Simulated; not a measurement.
## Epitaxial strain in TiAl: moduli and critical thickness

The calculation used an electronic-structure code, DFT PBEsol, scalar-relativistic, plane waves, PAW. (420 eV cutoff, 18×18×14 k-mesh, Gaussian smearing of 0.10 eV, no spin polarisation)

Starting point, cell and atoms relaxed:

```yaml
crystal:
  lattice:
    - [2.79464, 0.00000, 0.00000]
    - [0.00000, 2.79464, 0.00000]
    - [0.00000, 0.00000, 4.04114]
  atoms:
    - { symbol: Ti, position: [0.50000, 0.50000, 0.50000] }
    - { symbol: Al, position: [0.00000, 0.00000, 0.00000] }
```

The a-b plane is strained alike in both directions, as on a substrate, while c and the atoms relax within the symmetry that the strain leaves. Stress is positive in compression; energies are free energies at the smearing used, per atom. In a metal the modulus and the response of c depend on the k mesh and the smearing, and in simple metals such as Al they can be off by tens of per cent.

```
strain (%) c (Å)  σ in plane (GPa)  ΔE (meV/atom)
      -4.5  4.2299              9.09          38.76
      -3.0  4.1652              5.82          16.83
      -1.5  4.1024              2.79           4.10
      +0.0  4.0411             -0.01           0.00
      +1.5  3.9742             -2.41           3.69
      +3.0  3.8972             -4.20          13.41
      +4.5  3.8252             -5.94          28.21
```

**Question.** Get the biaxial modulus twice, from the stresses and from the energies of the innermost pair.

**Answer.** From stress: M = −Δσ/Δε = (2.79 − (-2.41)) / 0.030 = 173 GPa. Two in-plane directions each store σε/2, so the energy density is Mε²: M = (mean ΔE)/(V ε²) = 3.90 meV / (15.781 Å³ × 0.015²) × 0.16022 GPa Å³/meV = 176 GPa. The two agree.

**Question.** How well does Mε², with M from the stresses, predict the outermost points?

**Answer.** 34.6 meV predicted against 38.8 computed at -4.5 %; 34.6 meV predicted against 28.2 computed at +4.5 %. Compression costs more than stretching, the usual sign of bonds that stiffen as they shorten.

**Question.** How does c respond, and up to what thickness can a film with 1 % or 2 % misfit stay coherent on a thick substrate?

**Answer.** c answers with ε_c = −1.06 ε. In an isotropic solid that ratio is 2ν/(1 − ν), so ν = r/(2 + r) = 0.35. A film of thickness h stores Mε²h per area, 17.3 mJ/m² per nm at 1 %. The Matthews–Blakeslee balance for pure edge misfit dislocations, h = b/(8πf(1 + ν)) × (ln(h/b) + 1), with b taken as the in-plane vector a = 2.79 Å, solved by iteration, gives 2.7 nm at f = 1 % and 0.9 nm at 2 %. This is an isotropic estimate in which the moduli cancel; the real Burgers vector, glide system, anisotropy and slow kinetics can shift it by a factor of a few, mostly upward.

Wall time of the runs with 2 atoms in the input, where recorded: PBEsol single point, 8.1 s; PBEsol cell relaxation (6 runs), 40 to 75 s each. They ran on one thread of Arm Neoverse V1. Launch command: `dft run input.yaml --threads 1 --pin off --max-ram 2560MiB --backend cpu --events-out ev --progress --plain --runs-dir out`. Each time covers all that its run computed. The hosts were shared, so the times are rough. The program was a development build.
